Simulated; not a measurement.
# Te2Ru: the cost of one run

Program: an electronic-structure code. Level of theory: DFT PBE, scalar-relativistic, plane waves, PAW. These are calculated values, not measurements.

## Step 1: The structure to begin with

The structure is orthorhombic, space group Pnnm (No. 58). Conventional cell: a = 5.292 Å, b = 6.404 Å, c = 4.012 Å, α = 90.00°, β = 90.00°, γ = 90.00°. Te (site symmetry m) is surrounded by 3 Ru at 2.62 to 2.64 Å and 1 Te at 2.86 Å. Around Ru (site symmetry 2/m) lie 6 Te at 2.62 to 2.64 Å.

Coordinates:

```
CELL_PARAMETERS angstrom
5.29150 0.00000 0.00000
0.00000 6.40430 0.00000
0.00000 0.00000 4.01180
ATOMIC_POSITIONS crystal
Te 0.21810 0.36760 0.00000
Te 0.78190 0.63240 0.00000
Te 0.71810 0.13240 0.50000
Te 0.28190 0.86760 0.50000
Ru 0.00000 0.00000 0.00000
Ru 0.50000 0.50000 0.50000
```

The structure comes from the Crystallography Open Database.

## Step 2: The base run

input.yaml

```yaml
crystal:
  lattice:
    - [5.2915, 0.0, 0.0]
    - [0.0, 6.4043, 0.0]
    - [0.0, 0.0, 4.0118]
  atoms:
    - { symbol: Te, position: [0.2181, 0.3676, 0.0] }
    - { symbol: Te, position: [0.7819, 0.6324, 0.0] }
    - { symbol: Te, position: [0.7181, 0.1324, 0.5] }
    - { symbol: Te, position: [0.2819, 0.8676, 0.5] }
    - { symbol: Ru, position: [0.0, 0.0, 0.0] }
    - { symbol: Ru, position: [0.5, 0.5, 0.5] }
basis:
  ecutwfc: 420
  fft_grid_basis: typed
kpoints:
  mp_grid: { grid: [6, 4, 6] }
hamiltonian:
  xc: pbe
scf:
  occupations: { method: gaussian, width: 0.05 }
output:
  forces: true
  stress: true
  eigenvalues: true
  bader: true
  write_density: true
  volumetric_format: npy
  elf: true
```

Started as:

```
$ dft run input.yaml --threads 2 --pin off --max-ram 4096MiB --backend cpu --events-out ev --progress --plain --runs-dir out
```

What time and memory should one allow on 2 threads of Intel Xeon Platinum 8259CL at 2.50GHz (Skylake/Cascade Lake), shared host?

About 47 s, with a peak of 0.64 GiB.
